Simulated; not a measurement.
A 6-atom cell of TeSe (P1) from a materials database, relaxed with r2SCAN+rVV10, was run under altered settings. All numbers are computed, without spin polarisation but where a row says otherwise.

```
Te Se
1.0
     4.31477    0.01019   -0.00284
     2.09827    3.82735   -0.01065
     0.10853    0.17415   10.98128
Te Se
3 3
Direct
  0.98889 0.73296 0.99680
  0.25682 0.00219 0.17576
  0.25289 0.00981 0.66090
  0.75690 0.23988 0.34250
  0.75767 0.23243 0.82744
  0.98683 0.78273 0.49651
```

The base run's other keys:
```yaml
kpoints:
  mp_grid: { grid: [6, 6, 2] }
hamiltonian:
  xc: pbesol
scf:
  occupations: { method: fixed }
  n_extra_bands: 5
```

It takes 8 iterations with 3569 plane waves at 420 eV and 40 k points, and leaves a mean stress of -0.80 GPa. The gap over this mesh is 0.480 eV. It ran on 4 threads of Intel(R) Xeon(R) Processor @ 2.50GHz (Skylake/Cascade Lake) (shared host).

Outcomes, with energy and stress as changes against the base:
```
                               setting            outcome  ΔF (meV/atom)  Δ mean stress (GPa)  gap on the mesh (eV)  iterations  wall time
scf.occupations: methfessel_paxton 0.2          converged           +0.2                 0.00                 0.480           8       15 s
     scf.occupations: fermi_dirac 0.05          converged            0.0                 0.00                 0.480           8       16 s
                      basis.xc_grid: 3          converged            0.0                 0.00                 0.480           8       18 s
          hamiltonian.dispersion: d3bj          converged           -347                -1.84                 0.480           8       19 s
           scf.eigensolver.kind: dense            refused              –                    –                     –           –     0.86 s
      scf.mixing.preconditioner: resta          converged            0.0                 0.00                 0.480           8       20 s
                  scf.n_extra_bands: 0          converged            0.0                 0.00                 0.480           8       18 s
                      basis.xc_grid: 1          converged            0.0                 0.00                 0.480           8       20 s
                    basis.ecutwfc: 250  converged, warned           +607                -0.12                 0.471           9       11 s
  scf.convergence.dr2_threshold: 1e-12          converged            0.0                 0.00                 0.480          14       25 s
    scf.occupations: fermi_dirac 0.001          converged            0.0                 0.00                 0.480           8       21 s
                   basis.ecutwfc: -100            refused              –                    –                     –           –     0.31 s
                    basis.ecutwfc: 120  converged, warned         +96743                -1.29                 0.421          12        7 s
```
A dash marks a value that wasn't obtained or can't be compared. Stress is positive in compression. The base took 18 s.

- hamiltonian.dispersion: d3bj. The free energy moves by -347 meV an atom, the mean stress by -1.84 GPa and the gap on the mesh by 0.000 eV (to 0.480). A pairwise correction adds to energy, forces and stress and leaves the bands alone.
- scf.eigensolver.kind: dense. The input is refused before any iteration. Error: memory limit exceeded: the `scf loop` phase needs 12.37 GiB against the run's memory maximum of 4.50 GiB; largest carriers: dense eigenproblem matrices 7.47 GiB, dense eigenproblem work in flight 3.87 GiB, projector tables 0.40 GiB, unmodelled-tail allowance 0.36 GiB, wavefunctions 0.11 GiB […]
- basis.ecutwfc: 250. 1635 plane waves in place of 3569. The free energy moves by +607 meV an atom, the mean stress by -0.12 GPa and the gap on the mesh by -0.008 eV (to 0.471). The basis is too small: these are errors of the cutoff. Warned: cutoff below recommended.
- basis.ecutwfc: -100. The program doesn't start. Error: invalid value for `basis.ecutwfc`: must be finite and > 0; got -100 eV
- basis.ecutwfc: 120. 531 plane waves in place of 3569. The free energy moves by +96743 meV an atom, the mean stress by -1.29 GPa (single components by up to 10.4) and the gap on the mesh by -0.059 eV (to 0.421). The basis is too small: these are errors of the cutoff. Warned: cutoff below recommended.

Within 1 meV an atom, 0.1 GPa and 0.005 eV of the base stay: scf.occupations: methfessel_paxton 0.2; scf.occupations: fermi_dirac 0.05; basis.xc_grid: 3; scf.mixing.preconditioner: resta; scf.n_extra_bands: 0; basis.xc_grid: 1; scf.convergence.dr2_threshold: 1e-12; scf.occupations: fermi_dirac 0.001.

No spin-orbit coupling is included; it can move band edges with weight on the heavy atoms by tenths of an eV.
